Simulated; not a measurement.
# ZnPt₃ under pressure: fit and missing row

ZnPt₃, Pm-3m, a = 3.875 Å. The structure is a COD entry; whether it is the stable form wasn't checked. The program: PBEsol, PAW, 420 eV, Γ-centred 12×12×12 mesh on 4 atoms, Gaussian smearing 0.10 eV; no spin polarisation. Cell and atoms are relaxed at each pressure, and no other structure is tried, so the rows at high pressure may lie past a change of phase.

```tsv
V (Å³/atom)	P (GPa)
?	59.95
13.224	29.99
13.791	15.00
14.112	8.00
14.373	2.99
14.543	0.01
14.727	-2.99
```

Take V0 = 14.543 Å³/atom, count pressures from its P0 = 0.01 GPa, fit the third-order Birch–Murnaghan form to the other rows, and predict the missing volume.

With the Eulerian strain f = ½[(V0/V)^(2/3) − 1] and y = (P − P0)/[3f(1 + 2f)^(5/2)], the form is the line y = B0 + 1.5 B0 (B0′ − 4) f. Rows (f, y): 0.03272, 260.7; 0.01801, 253.9; 0.01013, 250.1; 0.00393, 247.9; -0.00417, 244.9. Means f = 0.01212, y = 251.50; Σ(Δf)² = 0.0007955, ΣΔfΔy = 0.3434; the slope is their ratio. y = 246.3 + 431.8 f GPa, so B0 = 246.3 GPa and B0′ = 4 + 2 × (431.8)/(3 × 246.3) = 5.17. P = 59.95 GPa is met at f = 0.05648 (y = 270.69), so V = V0 (1 + 2f)^(−3/2) = 12.386 Å³/atom. The run gave 12.388 Å³/atom, so the fit is 0.002 Å³/atom too low, a small miss on the scale of the series. The form still works here, 91 % of the fitted range beyond its end.

Spin–orbit coupling is left out, which can shift energies with elements as heavy as these.

Cost: 7 of the runs behind this (inputs of 4 atoms) took 18 to 86 s of wall time each (median 20 s), on one thread of Arm Neoverse N1 or Intel Xeon 6975P-C (Granite Rapids). Among them: PBEsol cell relaxation, 86 s. Launch command of the longest: `dft run input.yaml --threads 1 --pin off --max-ram 3072MiB --backend cpu --events-out ev --progress --plain --runs-dir out`. The hosts were shared, so the times are rough. The program was a development build.
